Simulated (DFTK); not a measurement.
BaTe under changes of volume

One of the cells (39.652 Å³/atom); the others are scaled copies at fixed shape and fractional positions:

```xyz
2
Lattice="0.0000 3.4100 3.4100 3.4100 0.0000 3.4100 3.4100 3.4100 0.0000" Properties=species:S:1:pos:R:3 pbc="T T T"
Ba    0.0000    0.0000    0.0000
Te    3.4100    3.4100    3.4100
```

- Program: DFTK 0.8.2
- Functional: PBE
- Potentials or basis: dojo.nc.sr.pbe.v0_4_1.standard.upf (PBE)
- Cutoff: 1088 eV
- k mesh: 7 × 7 × 7
- Occupations: fermi-dirac, width 0.05 eV
- Spin: no spin polarisation

```tsv
volume (Å³/atom)	energy over the lowest point (meV/atom)	pressure (GPa)	gap on the mesh (eV)
37.273	123.38	7.2	1.25
38.066	90.80	6.0	1.31
38.859	63.66	5.0	1.37
39.652	41.45	4.0	1.42
40.445	?	?	?
41.238	10.02	2.4	1.52
42.031	0.00	1.7	1.56
```

Problem. What does the run at 40.445 Å³/atom give?

Solution. Energy over the lowest point 23.72 meV/atom; pressure 3.2 GPa; gap on the mesh 1.47 eV.

Worked out: A Birch-Murnaghan fit of order 3 (a polynomial in V^(-2/3)) to the other rows has no minimum within the range. It gives 23.71 meV/atom at 40.445 Å³/atom, against the run's 23.72, and -dE/dV = 3.2 GPa, against 3.2. A straight line through the other rows of the gap, of slope 2.58 eV per unit of ln V, gives 1.47 eV, against the run's 1.47.

Energies are extrapolated to zero smearing.

Caveats: the minimum lies near or beyond the end of the volumes run; this release of the barium file is off; spin-orbit coupling is left out, which moves the levels of the heavy elements; an odd mesh through Γ misses points on the zone boundary, where band edges often lie.

Cost: 7 timed runs behind this (PBE single point; inputs of 2 atoms) took 76 s to 1.8 min of wall time each (median 93 s), on one thread of AMD EPYC 7R43 (Zen 3). Launch command: `julia --threads=1 run.jl`. The hosts were shared, so the times are rough.
